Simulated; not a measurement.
## Sr₃V₂O₈ — quadrupolar parameters

The cell is a structure deposited in the COD, its atoms then relaxed with PBE in this cell.

```cif
data_Sr3V2O8
_symmetry_space_group_name_H-M 'R-3m:H'
_symmetry_Int_Tables_number 166
_cell_length_a 5.6214
_cell_length_b 5.6214
_cell_length_c 20.0997
_cell_angle_alpha 90.000
_cell_angle_beta 90.000
_cell_angle_gamma 120.000
loop_
_atom_site_label
_atom_site_type_symbol
_atom_site_symmetry_multiplicity
_atom_site_Wyckoff_symbol
_atom_site_fract_x
_atom_site_fract_y
_atom_site_fract_z
Sr1 Sr 3 a 0.0000 0.0000 0.0000
Sr2 Sr 6 c 0.0000 0.0000 0.7981
V V 6 c 0.0000 0.0000 0.5940
O6 O 6 c 0.0000 0.0000 0.6785
O8 O 18 h 0.1665 0.8335 0.5652
```

One atom of each set is listed; the run and its k-mesh use a cell of 13 atoms with edges of 7.44, 7.44, 7.44 Å.

The numbers come from a DFT calculation (r2SCAN, plane waves and PAW, scalar-relativistic, 500 eV cutoff, Γ-centred 5×5×5 k-points, Fermi–Dirac smearing 0.02 eV).

Conventions: |V_zz| ≥ |V_yy| ≥ |V_xx|, η = (V_xx − V_yy)/V_zz, C_Q = eQV_zz/h. ν_Q = 3|C_Q|/[2I(2I − 1)].

87Sr: I = 9/2, Q = 305.0 mb; 51V: I = 7/2, Q = -52.00 mb; O-17: I = 5/2, Q = -25.58 mb. Q values from Pyykkö, Mol. Phys. 116, 1328 (2018).

Problem. Give the quadrupolar parameters of the distinct sites.

Solution. 

```tsv
site	atoms	first shell	C_Q (MHz)	η	ν_Q (MHz)
Sr1	1	6 O at 2.61 Å	-90.8	0.00	3.79
Sr2	2	10 O at 2.40–2.87 Å	-76.6	0.00	3.19
V	2	4 O at 1.70–1.72 Å	1.00	0.00	0.072
O6	2	1 V at 1.70 Å; also 1 Sr at 2.40 Å	-0.523	0.00	0.079
O8	6	1 V at 1.72 Å; also 4 Sr at 2.59–2.87 Å	1.22	0.34	0.183
```

An axis of threefold or higher order runs through Sr1, Sr2, V and O6, so V_zz lies along it and η is zero.

The largest force is 0.4 eV/Å, so the atoms aren't at the calculated equilibrium and relaxing them would move these values. Without spin–orbit coupling (the program notes it for Sr) the gradients can shift by some per cent, and by up to a factor of two, as the program warns. The database entry as given showed forces above 3 eV/Å or a pressure above 30 GPa, though relaxing it moves no atom far.

Time and hardware: the run behind this (13 atoms in its input) took 58 s (wall time) on one thread of Intel Xeon Platinum 8259CL (Skylake/Cascade Lake). Command: `dft run input.yaml --threads 1 --pin off --max-ram 2560MiB --backend cpu --events-out ev --progress --plain --runs-dir out`. The host was shared, so the time is rough. The program was a development build.
